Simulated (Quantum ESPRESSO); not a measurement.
# CrBr2 (C2/m) in Quantum ESPRESSO: equation of state, part 2 of 2

Quantum ESPRESSO 7.5.

### 4 Single point, PBEsol, collinear spin, ferromagnetic start, 28.97 Å³/atom

Contents of pw.in:

```
&CONTROL
  calculation = 'scf'
  prefix = 'pwscf'
  outdir = './tmp'
  pseudo_dir = './pseudo'
  tprnfor = .true.
  tstress = .true.
  disk_io = 'nowf'
/
&SYSTEM
  ibrav = 0
  nat = 3
  ntyp = 2
  ecutwfc = 45
  ecutrho = 360
  nbnd = 24
  occupations = 'smearing'
  smearing = 'fd'
  degauss = 0.00367493
  nspin = 2
  starting_magnetization(1) = 0
  starting_magnetization(2) = 0.2143
/
&ELECTRONS
  conv_thr = 6d-10
  electron_maxstep = 120
  mixing_beta = 0.3
/
ATOMIC_SPECIES
Br    79.9040 br_pbesol_v1.4.uspp.F.UPF
Cr    51.9961 cr_pbesol_v1.5.uspp.F.UPF
CELL_PARAMETERS angstrom
   3.7195362360   -1.8187656700    0.0000000000
   3.7195362360    1.8187656700    0.0000000000
  -0.7219686852    0.0000000000    6.4225490817
ATOMIC_POSITIONS crystal
Br     0.3542260000    0.3542260000    0.7667720000
Br     0.6457740000    0.6457740000    0.2332280000
Cr     0.0000000000    0.0000000000    0.0000000000
K_POINTS automatic
8 8 4 0 0 0
```

Potentials or basis: GBRV 1.5 PBEsol.

On the command line:

```sh
OMP_NUM_THREADS=1 mpirun -n 2 pw.x -nk 2 -in pw.in > pw.out
```

pw.out:

```text
This program is part of the open-source Quantum ESPRESSO suite
     for quantum simulation of materials; please cite
         "P. Giannozzi et al., J. Phys.:Condens. Matter 21 395502 (2009);
         "P. Giannozzi et al., J. Phys.:Condens. Matter 29 465901 (2017);
         "P. Giannozzi et al., J. Chem. Phys. 152 154105 (2020);
     in publications or presentations arising from this work. More details at

     Message from routine setup:
     using ibrav=0 with symmetry is DISCOURAGED, use correct ibrav instead

     K-points division:     npool     =       2
     Subspace diagonalization in iterative solution of the eigenvalue problem:
     a serial algorithm will be used

     G-vector sticks info
     --------------------
     sticks:   dense  smooth     PW     G-vecs:    dense   smooth      PW
     Sum        1387     689    221                67665    23925    4283

     Using Slab Decomposition

     bravais-lattice index     =            0
     lattice parameter (alat)  =       7.8242  a.u.
     unit-cell volume          =     586.4076 (a.u.)^3
     number of atoms/cell      =            3
     number of atomic types    =            2
     number of electrons       =        28.00
     number of Kohn-Sham states=           24
     kinetic-energy cutoff     =      45.0000  Ry
     charge density cutoff     =     360.0000  Ry
     scf convergence threshold =      6.0E-10
     mixing beta               =       0.3000
     number of iterations used =            8  plain     mixing
     Exchange-correlation= SLA  PW   PSX  PSC
                           (   1   4  10   8   0   0   0)

     celldm(1)=   7.824210  celldm(2)=   0.000000  celldm(3)=   0.000000
     celldm(4)=   0.000000  celldm(5)=   0.000000  celldm(6)=   0.000000

     crystal axes: (cart. coord. in units of alat)
               a(1) = (   0.898353  -0.439274   0.000000 )
               a(2) = (   0.898353   0.439274   0.000000 )
               a(3) = (  -0.174372   0.000000   1.551193 )

     reciprocal axes: (cart. coord. in units 2 pi/alat)
               b(1) = (  0.556574 -1.138243  0.062565 )
               b(2) = (  0.556574  1.138243  0.062565 )
               b(3) = ( -0.000000  0.000000  0.644665 )

     PseudoPot. # 1 for Br read from file:
     br_pbesol_v1.4.uspp.F.UPF
     Pseudo is Ultrasoft + core correction, Zval =  7.0
     Generated by new atomic code, or converted to UPF format
[... 34 lines left out ...]

   Cartesian axes

     site n.     atom                  positions (alat units)
         1        Br     tau(   1) = (   0.5027366   0.0000000   1.1894113  )
         2        Br     tau(   2) = (   1.1195980  -0.0000000   0.3617816  )
         3        Cr     tau(   3) = (   0.0000000   0.0000000   0.0000000  )

     number of k points=    78  Fermi-Dirac smearing, width (Ry)=  0.0037
                       cart. coord. in units 2pi/alat
        k(    1) = (   0.0000000   0.0000000   0.0000000), wk =   0.0039062
        k(    2) = (   0.0000000   0.0000000   0.1611663), wk =   0.0078125
        k(    3) = (   0.0000000   0.0000000  -0.3223326), wk =   0.0039062
        k(    4) = (   0.0695717   0.1422803   0.0078207), wk =   0.0156250
        k(    5) = (   0.0695717   0.1422803   0.1689870), wk =   0.0156250
        k(    6) = (   0.0695717   0.1422803  -0.3145119), wk =   0.0156250
[... 70 lines left out ...]
        k(   77) = (  -0.5565739   0.0000000   0.0986010), wk =   0.0078125
        k(   78) = (  -0.5565739   0.0000000  -0.3848979), wk =   0.0039062

     Dense  grid:    67665 G-vectors     FFT dimensions: (  48,  48,  75)

     Smooth grid:    23925 G-vectors     FFT dimensions: (  36,  36,  54)

     Check: negative core charge=   -0.000003
     Generating pointlists ...
     new r_m :   0.2519 (alat units)  1.9706 (a.u.) for type    1
     new r_m :   0.2519 (alat units)  1.9706 (a.u.) for type    2

     Initial potential from superposition of free atoms

     starting charge      26.9999, renormalised to      28.0000

     negative rho (up, down):  6.097E-04 3.937E-04
     Starting wfcs are   18 randomized atomic wfcs +    6 random wfcs

     Self-consistent Calculation

     iteration #  1     ecut=    45.00 Ry     beta= 0.30
     Davidson diagonalization with overlap
     ethr =  1.00E-02,  avg # of iterations =  8.2

     Threshold (ethr) on eigenvalues was too large:
     Diagonalizing with lowered threshold

     Davidson diagonalization with overlap
     ethr =  5.69E-04,  avg # of iterations =  3.0

     negative rho (up, down):  3.086E-04 6.717E-04
[... 139 lines left out ...]
     iteration # 13     ecut=    45.00 Ry     beta= 0.30
     Davidson diagonalization with overlap
     ethr =  5.92E-11,  avg # of iterations =  2.0

     negative rho (up, down):  0.000E+00 4.853E-03

     Magnetic moment per site  (integrated on atomic sphere of radius R)
     atom   1 (R=0.252)  charge=  4.7911  magn= -0.0199
     atom   2 (R=0.252)  charge=  4.7911  magn= -0.0199
     atom   3 (R=0.252)  charge= 12.0873  magn=  3.4895

     End of self-consistent calculation

     Number of k-points >= 100: set verbosity='high' to print the bands.

     the Fermi energy is     5.0365 ev

!    total energy              =    -256.53438868 Ry
     estimated scf accuracy    <          4.4E-10 Ry
     smearing contrib. (-TS)   =      -0.00004568 Ry
     internal energy E=F+TS    =    -256.53434299 Ry

     The total energy is F=E-TS. E is the sum of the following terms:
     one-electron contribution =    -173.08194287 Ry
     hartree contribution      =      93.95507774 Ry
     xc contribution           =     -61.72798222 Ry
     ewald contribution        =    -115.67949565 Ry

     total magnetization       =     4.00 Bohr mag/cell
     absolute magnetization    =     4.21 Bohr mag/cell

     convergence has been achieved in  13 iterations

     negative rho (up, down):  0.000E+00 4.853E-03

     Forces acting on atoms (cartesian axes, Ry/au):

     atom    1 type  1   force =     0.00198886   -0.00000000    0.00952658
     atom    2 type  1   force =    -0.00198886    0.00000000   -0.00952658
     atom    3 type  2   force =     0.00000000    0.00000000    0.00000000

     Total force =     0.013763     Total SCF correction =     0.000048

     Computing stress (Cartesian axis) and pressure

     negative rho (up, down):  0.000E+00 4.853E-03
          total   stress  (Ry/bohr**3)                   (kbar)     P=      -16.49
  -0.00010009  -0.00000000  -0.00001973          -14.72       -0.00       -2.90
   0.00000000  -0.00014186   0.00000000            0.00      -20.87        0.00
  -0.00001973  -0.00000000  -0.00009425           -2.90       -0.00      -13.87

=------------------------------------------------------------------------------=
   JOB DONE.
=------------------------------------------------------------------------------=
```

Results:

```
Free energy                                           : -3490.3282 eV
Pressure                                              : -1.6 GPa
Largest force                                         : 0.250 eV/Å
Band gap on the k mesh                                : 0.39 eV, indirect (least direct gap 0.60 eV)
Net moment                                            : 4.00 μB per cell
Absolute moment                                       : 4.21 μB per cell
Site moments                                          : Br -0.02; Cr +3.49 μB
Valence electrons inside the program's atomic spheres : Br 4.79; Cr 12.09
```

Caveat: this functional lacks dispersion, which binds the layers, so the pressure and a relaxed spacing across them are unreliable.

### 5 Single point, PBEsol, collinear spin, ferromagnetic start, 29.56 Å³/atom

Changes to pw.in since step 4:

```diff
@@ -32,5 +32,5 @@
 CELL_PARAMETERS angstrom
-   3.7195362360   -1.8187656700    0.0000000000
-   3.7195362360    1.8187656700    0.0000000000
-  -0.7219686852    0.0000000000    6.4225490817
+   3.7446690000   -1.8310550000    0.0000000000
+   3.7446690000    1.8310550000    0.0000000000
+  -0.7268470000    0.0000000000    6.4659460000
 ATOMIC_POSITIONS crystal
```

On the command line:

```sh
OMP_NUM_THREADS=1 mpirun -n 2 pw.x -nk 2 -in pw.in > pw.out
```

Results (log left out):

```yaml
Free_energy: -3490.3064 eV
Pressure: -2.3 GPa
Largest_force: 0.381 eV/Å
Band_gap_on_the_k_mesh: 0.39 eV, indirect (least direct gap 0.60 eV)
Net_moment: 4.00 μB per cell
Absolute_moment: 4.22 μB per cell
Site_moments: Br -0.02; Cr +3.51 μB
Valence_electrons_inside_the_program's_atomic_spheres: Br 4.83; Cr 12.10
```

Caveat: this functional lacks dispersion, which binds the layers, so the pressure and a relaxed spacing across them are unreliable.

### 6 Single point, PBEsol, collinear spin, ferromagnetic start, 30.15 Å³/atom

Changes to pw.in since step 5:

```diff
@@ -32,5 +32,5 @@
 CELL_PARAMETERS angstrom
-   3.7446690000   -1.8310550000    0.0000000000
-   3.7446690000    1.8310550000    0.0000000000
-  -0.7268470000    0.0000000000    6.4659460000
+   3.7694688552   -1.8431815455    0.0000000000
+   3.7694688552    1.8431815455    0.0000000000
+  -0.7316606966    0.0000000000    6.5087680824
 ATOMIC_POSITIONS crystal
```

Potentials or basis: GBRV 1.5 PBEsol.

On the command line:

```sh
OMP_NUM_THREADS=1 mpirun -n 2 pw.x -nk 2 -in pw.in > pw.out
```

It converged, with:

- Free energy: -3490.2775 eV
- Pressure: -2.9 GPa
- Largest force: 0.503 eV/Å
- Band gap on the k mesh: 0.39 eV, indirect (least direct gap 0.59 eV)
- Net moment: 4.00 μB per cell
- Absolute moment: 4.23 μB per cell
- Site moments: Br -0.03; Cr +3.53 μB
- Valence electrons inside the program's atomic spheres: Br 4.87; Cr 12.11

Caveat: this functional lacks dispersion, which binds the layers, so the pressure and a relaxed spacing across them are unreliable.

### 7 Single point, PBEsol, collinear spin, ferromagnetic start, 30.74 Å³/atom

Changes to pw.in since step 6:

```diff
@@ -32,5 +32,5 @@
 CELL_PARAMETERS angstrom
-   3.7694688552   -1.8431815455    0.0000000000
-   3.7694688552    1.8431815455    0.0000000000
-  -0.7316606966    0.0000000000    6.5087680824
+   3.7939466115   -1.8551505922    0.0000000000
+   3.7939466115    1.8551505922    0.0000000000
+  -0.7364118732    0.0000000000    6.5510339945
 ATOMIC_POSITIONS crystal
```

On the command line:

```sh
OMP_NUM_THREADS=1 mpirun -n 2 pw.x -nk 2 -in pw.in > pw.out
```

It converged, with:

- Free energy: -3490.2423 eV
- Pressure: -3.5 GPa
- Largest force: 0.615 eV/Å
- Band gap on the k mesh: 0.39 eV, indirect (least direct gap 0.59 eV)
- Net moment: 4.00 μB per cell
- Absolute moment: 4.25 μB per cell
- Site moments: Br -0.03; Cr +3.55 μB
- Valence electrons inside the program's atomic spheres: Br 4.91; Cr 12.13

Caveat: this functional lacks dispersion, which binds the layers, so the pressure and a relaxed spacing across them are unreliable.

### 8 Single point, PBEsol, collinear spin, ferromagnetic start, 31.33 Å³/atom

Changes to pw.in since step 7:

```diff
@@ -32,5 +32,5 @@
 CELL_PARAMETERS angstrom
-   3.7939466115   -1.8551505922    0.0000000000
-   3.7939466115    1.8551505922    0.0000000000
-  -0.7364118732    0.0000000000    6.5510339945
+   3.8181125281   -1.8669671566    0.0000000000
+   3.8181125281    1.8669671566    0.0000000000
+  -0.7411025211    0.0000000000    6.5927614507
 ATOMIC_POSITIONS crystal
```

On the command line:

```sh
OMP_NUM_THREADS=1 mpirun -n 2 pw.x -nk 2 -in pw.in > pw.out
```

Results (log left out):

```yaml
Free_energy: -3490.2017 eV
Pressure: -3.9 GPa
Largest_force: 0.719 eV/Å
Band_gap_on_the_k_mesh: 0.39 eV, indirect (least direct gap 0.58 eV)
Net_moment: 4.00 μB per cell
Absolute_moment: 4.26 μB per cell
Site_moments: Br -0.04; Cr +3.57 μB
Valence_electrons_inside_the_program's_atomic_spheres: Br 4.95; Cr 12.14
```

Caveat: this functional lacks dispersion, which binds the layers, so the pressure and a relaxed spacing across them are unreliable.

### 9 Equation of state, PBEsol, collinear spin, ferromagnetic start

Potentials or basis: GBRV 1.5 PBEsol.

No new run: the results of the series are fitted here.

Results:

```
Equilibrium volume                        : 27.79 Å³/atom (rough: see the caveat)
Bulk modulus at fixed shape and positions : 43 GPa (rough)
```

Energy against volume, from the lowest point:
| volume (Å³/atom) | energy (meV/atom) |
| --- | --- |
| 27.783 | 0.00 |
| 28.374 | 1.60 |
| 28.966 | 6.20 |
| 29.557 | 13.47 |
| 30.148 | 23.09 |
| 30.739 | 34.81 |
| 31.330 | 48.36 |

Caveat: the minimum lies near or beyond the end of the volumes run; the cell was scaled at fixed shape and fractional positions, which overstates the stiffness of a crystal with free parameters, most of all of layers and chains; this functional lacks dispersion, which binds the layers, so the pressure and a relaxed spacing across them are unreliable.
